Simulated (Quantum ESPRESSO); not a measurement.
Crystal: SiC (Moissanite 3C).

```xyz
2
Lattice="0.0000 2.1790 2.1790 2.1790 0.0000 2.1790 2.1790 2.1790 0.0000" Properties=species:S:1:pos:R:3 pbc="T T T"
Si    0.0000    0.0000    0.0000
C     3.2685    3.2685    3.2685
```

* Program: Quantum ESPRESSO 7.5
* Task: phonons
* Functional: rev-vdW-DF2
* Potentials or basis: PseudoDojo 0.4.1 SR PBE standard
* Cutoff: 1116 eV
* Density cutoff: 4463 eV
* k mesh: 6 × 6 × 6, shifted
* Occupations: fermi-dirac, width 0.05 eV
* Spin: no spin polarisation
* Mixing beta: 0.5
* Most SCF iterations: 120
* SCF threshold: 4e-10 Ry

The cell and the atoms were relaxed first, to 10.50 Å³/atom (a = 3.096 Å, b = 3.096 Å, c = 3.096 Å, α = 60.00°, β = 60.00°, γ = 60.00°), and the response was taken there.

The first run showed a gap, so the response started from a second, tighter run with fixed occupations.

The run gives a transverse optical frequency of 778 cm⁻¹, an electronic dielectric constant of 6.94 and Born charges of ±2.70 e.

Question: What are the longitudinal frequency and the static dielectric constant?

Answer: The longitudinal mode lies at 948 cm⁻¹, 170 cm⁻¹ over the transverse one, and the static constant is 10.28. The two agree with the Lyddane-Sachs-Teller relation: (948/778)² = 1.48 and 10.28/6.94 = 1.48.

Caveat: the potentials were made for another functional, which shifts forces and pressure.

Time and hardware: the rev-vdW-DF2 phonon run behind this took 6 min on one thread of Arm Neoverse V2. The host was shared with other jobs, which can slow a run.
